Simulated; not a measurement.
# Bi2TeSe2, one cell by several methods

```
Bi Te Se
1.0
     2.09150    1.20753    9.71233
    -2.09150    1.20753    9.71233
     0.00000   -2.41506    9.71233
Bi Te Se
2 1 2
Direct
  0.39806 0.39806 0.39806
  0.60194 0.60194 0.60194
  0.00000 0.00000 0.00000
  0.21160 0.21160 0.21160
  0.78840 0.78840 0.78840
```

Atom numbers follow the list: Bi1, Bi2, Te3, Se4, Se5.

The conventional cell has a = 4.183 Å, b = 4.183 Å, c = 29.137 Å, α = 90.00°, β = 90.00°, γ = 120.00°. Around Bi (atom 1) lie 3 Se at 2.93 Å and 3 Te at 3.06 Å. Te (atom 3) has 6 Bi at 3.06 Å as nearest neighbours. Around Se (atom 4) lie 3 Bi at 2.93 Å.

The cell comes from COD entry 9004849, which wasn't checked; take it as a given geometry.

No spin–orbit coupling, which matters for the heavy atoms here.

All numbers are computed: DFT, PBE, PAW with the program's default frozen-core files, scalar-relativistic; DFT, PBE, all-electron PAW with datasets made for the crystal, scalar-relativistic; DFT, PBE, all-electron LAPW, scalar-relativistic.

For PAW: a Γ-centred 6×6×6 k mesh, Fermi–Dirac smearing of 0.01 eV, cutoff 420 eV, no spin polarisation. The crystal-made all-electron datasets (AE datasets) take a cutoff of 240 eV at this cell. LAPW targets a basis error of 1 meV/atom. The runs share mesh, smearing and spin set-up. Plane-wave (PAW) pressures include the program's estimate of the Pulay term.

Stress and pressure are positive in compression.

Levels count from the top of the valence band.

```
                       quantity     PAW  AE datasets    LAPW
                 pressure (GPa)    4.71         4.72    4.72
                stress xx (GPa)    4.59         4.60    4.61
                stress zz (GPa)    4.95         4.96    4.96
         force on Bi1, z (eV/Å)   1.840        1.841   1.841
         force on Se4, z (eV/Å)   0.469        0.468   0.469
                  band gap (eV)   0.493        0.493   0.493
 highest filled level at T (eV)  -0.435       -0.437  -0.437
   lowest empty level at T (eV)   0.971        0.972   0.972
 highest filled level at L (eV)  -0.477       -0.477  -0.477
   lowest empty level at L (eV)   0.918        0.918   0.918
highest filled level at H0 (eV)  -0.633       -0.633  -0.633
  lowest empty level at H0 (eV)   1.670        1.669   1.670
```

PAW's pressure differs from the LAPW value by about 0.01 GPa or less. Datasets made for the crystal and LAPW share parts of one code, so their agreement isn't an independent check.

Cost: 3 timed runs behind this (inputs of 5 atoms) took 23 to 82 s of wall time each, on 2 threads (processor not recorded). The program was a development build.
